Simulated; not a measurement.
Runs of the program on PdAu3. The structure is cubic, space group Pm-3m (No. 221). The conventional cell has a = 4.071 Å, b = 4.071 Å, c = 4.071 Å, α = 90.00°, β = 90.00°, γ = 90.00°. Au (site symmetry 4/mmm) has 8 Au at 2.88 Å and 4 Pd at 2.88 Å as nearest neighbours. Around Pd (site symmetry m-3m) lie 12 Au at 2.88 Å. The cell comes from a database or a generator and needn't be the stable form of this composition.

```tsv
task	level	cutoff (eV)	basis error allowed	pressure (GPa)
single point	PBEsol	249	0.001 eV/atom	-5.3
band structure	PBEsol	231	0.002 eV/atom	-5.3
band structure	r2SCAN	231	0.002 eV/atom	(a)
band structure	LDA	231	0.002 eV/atom	-10.0
```

Alike in all rows: potentials or basis all-electron LAPW, scalar-relativistic; no spin polarisation; cell as given; k mesh 7 × 7 × 7; smearing fermi-dirac 0.05 eV.

Task: Fill in the values left out.

Result: (a) -0.4.

Not every run made on this cell is shown here.

Timing: 4 timed runs behind this (inputs of 4 atoms) took 26 to 44 s of wall time each, on 2 threads of Arm Neoverse V1 or Arm Neoverse V2. The hosts were shared, so the times are rough. The program was a development build.
